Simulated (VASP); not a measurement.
# SrTe (Pm-3m) in VASP: notebook, part 2 of 2

VASP 6.6.1. The steps go on from the part before.

### Step 4. Band structure, PBE, non-collinear spin, zero start, spin-orbit coupling

Contents of INCAR:

```
SYSTEM = SrTe
PREC = Accurate
ENCUT = 520
EDIFF = 1E-7
ISMEAR = 0
SIGMA = 0.02
LREAL = .FALSE.
LASPH = .TRUE.
NELM = 80
ALGO = Normal
ISIF = 2
LWAVE = .FALSE.
LCHARG = .FALSE.
MAGMOM = 0 0 0 0 0 0
LORBIT = 11
LSORBIT = .TRUE.
GGA_COMPAT = .FALSE.
GGA = PE
```

Contents of KPOINTS:

```
Automatic mesh
0
G
  6 6 6
  0 0 0
```

Contents of POSCAR:

```
SrTe
1.0
    4.0879160000      0.0000000000      0.0000000000
    0.0000000000      4.0879160000      0.0000000000
    0.0000000000      0.0000000000      4.0879160000
Te Sr
1 1
Direct
    0.5000000000      0.5000000000      0.5000000000
    0.0000000000      0.0000000000      0.0000000000
```

Contents of KPOINTS_OPT:

```
path GXMGRX,MR
20
line-mode
reciprocal
 0.0000000000  0.0000000000  0.0000000000  G
 0.0000000000  0.5000000000  0.0000000000  X

 0.0000000000  0.5000000000  0.0000000000  X
 0.5000000000  0.5000000000  0.0000000000  M

 0.5000000000  0.5000000000  0.0000000000  M
 0.0000000000  0.0000000000  0.0000000000  G

 0.0000000000  0.0000000000  0.0000000000  G
 0.5000000000  0.5000000000  0.5000000000  R

 0.5000000000  0.5000000000  0.5000000000  R
 0.0000000000  0.5000000000  0.0000000000  X

 0.5000000000  0.5000000000  0.0000000000  M
 0.5000000000  0.5000000000  0.5000000000  R
```

Potentials or basis: VASP PAW PBE potentials, release 64 (Te, Sr_sv).

Launch:

```console
> cat potpaw_PBE.64/Te/POTCAR potpaw_PBE.64/Sr_sv/POTCAR > POTCAR
> mpirun -np 1 vasp_ncl > vasp.out
```

OUTCAR:

```text
SYSTEM = SrTe
   PREC = Accurate
   ENCUT = 520
   EDIFF = 1E-7
   ISMEAR = 0
   LREAL = .FALSE.
   LASPH = .TRUE.
   NELM = 80
   ISIF = 2
   LORBIT = 11
   LSORBIT = .TRUE.
   GGA = PE

 ion  position               nearest neighbor table
   1  0.500  0.500  0.500-   2 3.54   2 3.54   2 3.54   2 3.54   2 3.54   2 3.54   2 3.54   2 3.54

   2  0.000  0.000  0.000-   1 3.54   1 3.54   1 3.54   1 3.54   1 3.54   1 3.54   1 3.54   1 3.54

  LATTYP: Found a simple cubic cell.
 ALAT       =     4.0879160000

  Lattice vectors:

 A1 = (   4.0879160000,   0.0000000000,   0.0000000000)
 A2 = (   0.0000000000,   4.0879160000,   0.0000000000)
 A3 = (   0.0000000000,   0.0000000000,   4.0879160000)

Analysis of symmetry for initial positions (statically):
=====================================================================
 Subroutine PRICEL returns:
 Original cell was already a primitive cell.

 Routine SETGRP: Setting up the symmetry group for a
 simple cubic supercell.

 Subroutine GETGRP returns: Found 48 space group operations
 (whereof 48 operations were pure point group operations)
 out of a pool of 48 trial point group operations.

The static configuration has the point symmetry O_h .

Analysis of symmetry for dynamics (positions and initial velocities):
=====================================================================
 Subroutine PRICEL returns:
 Original cell was already a primitive cell.

 Routine SETGRP: Setting up the symmetry group for a
 simple cubic supercell.

 Subroutine GETGRP returns: Found 48 space group operations
 (whereof 48 operations were pure point group operations)
 out of a pool of 48 trial point group operations.

[... 727 lines left out ...]
 POSITION                                       TOTAL-FORCE (eV/Angst)
 -----------------------------------------------------------------------------------
      2.04396      2.04396      2.04396         0.000000      0.000000      0.000000
      0.00000      0.00000      0.00000         0.000000      0.000000      0.000000
 -----------------------------------------------------------------------------------
    total drift:                                0.000000      0.000000      0.000000

  FREE ENERGIE OF THE ION-ELECTRON SYSTEM (eV)
  ---------------------------------------------------
  free  energy   TOTEN  =        -7.9601327619 eV

  energy  without entropy=       -7.9601327619  energy(sigma->0) =       -7.96013276

 Spin-Orbit-Coupling matrix elements

 Ion:    1  E_soc:     -0.1866600
 l=   1
     0.0000000    -0.0310742    -0.0310742
    -0.0310742     0.0000000    -0.0310742
    -0.0310742    -0.0310742     0.0000000
 l=   2
     0.0000000     0.0000032     0.0000000     0.0000032    -0.0000391
     0.0000032     0.0000000    -0.0000293     0.0000032    -0.0000098
     0.0000000    -0.0000293     0.0000000    -0.0000293     0.0000000
     0.0000032     0.0000032    -0.0000293     0.0000000    -0.0000098
    -0.0000391    -0.0000098     0.0000000    -0.0000098     0.0000000
 l=   3
     0.0000000     0.0000000     0.0000000     0.0000000     0.0000000     0.0000000     0.0000000
     0.0000000     0.0000000     0.0000000     0.0000000     0.0000000     0.0000000     0.0000000
     0.0000000     0.0000000     0.0000000     0.0000000     0.0000000     0.0000000     0.0000000
     0.0000000     0.0000000     0.0000000     0.0000000     0.0000000     0.0000000     0.0000000
     0.0000000     0.0000000     0.0000000     0.0000000     0.0000000     0.0000000     0.0000000
     0.0000000     0.0000000     0.0000000     0.0000000     0.0000000     0.0000000     0.0000000
     0.0000000     0.0000000     0.0000000     0.0000000     0.0000000     0.0000000     0.0000000

 Ion:    2  E_soc:     -0.1763854
 l=   1
     0.0000000    -0.0292989    -0.0292989
    -0.0292989     0.0000000    -0.0292989
    -0.0292989    -0.0292989     0.0000000
 l=   2
     0.0000000    -0.0000082     0.0000000    -0.0000082    -0.0000904
    -0.0000082     0.0000000    -0.0000678    -0.0000082    -0.0000226
     0.0000000    -0.0000678     0.0000000    -0.0000678     0.0000000
    -0.0000082    -0.0000082    -0.0000678     0.0000000    -0.0000226
    -0.0000904    -0.0000226     0.0000000    -0.0000226     0.0000000
 l=   3
     0.0000000     0.0000000     0.0000000     0.0000000     0.0000000     0.0000000     0.0000000
     0.0000000     0.0000000     0.0000000     0.0000000     0.0000000     0.0000000     0.0000000
     0.0000000     0.0000000     0.0000000     0.0000000     0.0000000     0.0000000     0.0000000
     0.0000000     0.0000000     0.0000000     0.0000000     0.0000000     0.0000000     0.0000000
     0.0000000     0.0000000     0.0000000     0.0000000     0.0000000     0.0000000     0.0000000
     0.0000000     0.0000000     0.0000000     0.0000000     0.0000000     0.0000000     0.0000000
     0.0000000     0.0000000     0.0000000     0.0000000     0.0000000     0.0000000     0.0000000

 total charge

# of ion       s       p       d       tot
------------------------------------------
    1        1.347   2.103   0.008   3.458
    2        2.007   5.779   0.180   7.966
--------------------------------------------------
tot          3.354   7.882   0.188  11.425

 magnetization (x)

# of ion       s       p       d       tot
------------------------------------------
    1       -0.000   0.000   0.000  -0.000
    2        0.000  -0.000   0.000   0.000
--------------------------------------------------
tot         -0.000   0.000   0.000   0.000

 magnetization (y)

# of ion       s       p       d       tot
------------------------------------------
    1       -0.000   0.000  -0.000  -0.000
    2        0.000   0.000   0.000   0.000
--------------------------------------------------
tot         -0.000   0.000   0.000   0.000

 magnetization (z)

# of ion       s       p       d       tot
------------------------------------------
    1       -0.000   0.000   0.000  -0.000
    2       -0.000  -0.000   0.000  -0.000
--------------------------------------------------
tot         -0.000   0.000   0.000  -0.000
```

stdout:

```text
POSCAR found type information on POSCAR TeSr
 POSCAR found :  2 types and       2 ions
 scaLAPACK will be used
 LDA part: xc-table for (Slater+PW92), standard interpolation
 POSCAR, INCAR and KPOINTS ok, starting setup
 FFT: planning ... GRIDC
 FFT: planning ... GRID_SOFT
 FFT: planning ... GRID
 WAVECAR not read
 entering main loop
 Start KPOINTS_OPT (optional k-point list driver)
k-point batch [1-20\120]
k-point batch [21-40\120]
k-point batch [41-60\120]
k-point batch [61-80\120]
k-point batch [81-100\120]
k-point batch [101-120\120]
```

Run time: 3 min. Hardware: 1 thread of Intel Xeon 6975P-C (Granite Rapids), shared host; peak memory 0.31 GiB.

Results:

```yaml
Free_energy: -7.9601 eV
Pressure: 0.1 GPa
Net_moment: 0.00 μB per cell
Valence_electrons_inside_the_program's_atomic_spheres: Te 3.46; Sr 7.97
```

Moments on the atoms (μB; x, y, z):
```
Te  0.00 0.00 0.00
Sr  0.00 0.00 0.00
```

### Step 5. Summary

| task | potentials or basis | spin | cutoff (eV) | further INCAR settings | gap on the mesh (eV) | pressure (GPa) |
| --- | --- | --- | --- | --- | --- | --- |
| band structure | VASP PAW PBE potentials, release 64 (Te_GW, Sr_sv_GW) | off | 450 | ALGO = Normal; EDIFF = 1e-07 | 0.47 | 0.0 |
| dielectric tensor | VASP PAW PBE potentials, release 64 (Te, Sr_sv) | off | 520 | ALGO = Normal; EDIFF = 1e-08 | 0.46 | - |
| band structure | VASP PAW PBE potentials, release 64 (Te, Sr_sv) | non-collinear, zero start, SOC | 520 | ALGO = Normal; EDIFF = 1e-07 | - | 0.1 |

Alike in all rows: level PBE; cell as given; k mesh 6 × 6 × 6; smearing gaussian 0.02 eV.

Caveats: spin-orbit coupling is left out, which moves the levels of the heavy elements (some runs); the gap is small at this level, which inflates the dielectric constant (some runs).

Absolute energies hang on the potentials; compare differences alone.
